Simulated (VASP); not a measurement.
Wanted: the native input for a VASP 6.6.1 run.

```
Task                   : single point
Functional             : PBE
Potentials or basis    : VASP PAW PBE potentials, release 64 (Ru_pv)
Cutoff                 : 520 eV
k mesh                 : 22 × 22 × 22
Occupations            : gaussian, width 0.15 eV
Spin                   : no spin polarisation
Dipole correction      : no
Further INCAR settings : ALGO = Fast; EDIFF = 1e-06; NBANDS = 13
```

The structure of Ru lies in POSCAR:

```
Ru
1.0
    0.0000000000      2.1275275165      1.4460804529
    2.1275275165      0.0000000000      1.4460804529
    2.1275275165      2.1275275165      0.0000000000
Ru
1
Direct
    0.0000000000      0.0000000000      0.0000000000
```

This isn't the form of Ru at room conditions, which is hcp.

The cell isn't the ideal one: volume 13.091 Å^3 an atom, c/a of the conventional cell 0.6797.

The input as run:

INCAR

```
SYSTEM = Ru
  PREC = Accurate
  ENCUT = 520
  EDIFF = 1E-6
  ISMEAR = 0
  SIGMA = 0.15
  LREAL = .FALSE.
  LASPH = .TRUE.
  NELM = 80
  ALGO = Fast
  ISIF = 2
  LWAVE = .FALSE.
  LCHARG = .TRUE.
  GGA = PE
  LELF = .TRUE.
  LVHAR = .TRUE.
  NBANDS = 13
```

KPOINTS

```
Automatic mesh
0
G
  22 22 22
  0 0 0
```

Potentials or basis: VASP PAW PBE potentials, release 64 (Ru_pv).

The run is started by

```console
$ cat potpaw_PBE.64/Ru_pv/POTCAR > POTCAR
$ mpirun -np 1 vasp_std > vasp.out
```

Results of the run:

The pressure is 28.6 GPa. The band gap on the k mesh is none (metal or under the smearing width).

Caveat: the pressure on the cell as given is tens of GPa.

It took 2.9 min on 1 thread of AMD EPYC 7R43 64-Core Processor (Zen 3), with other jobs on the host, peak memory 0.2 GiB.
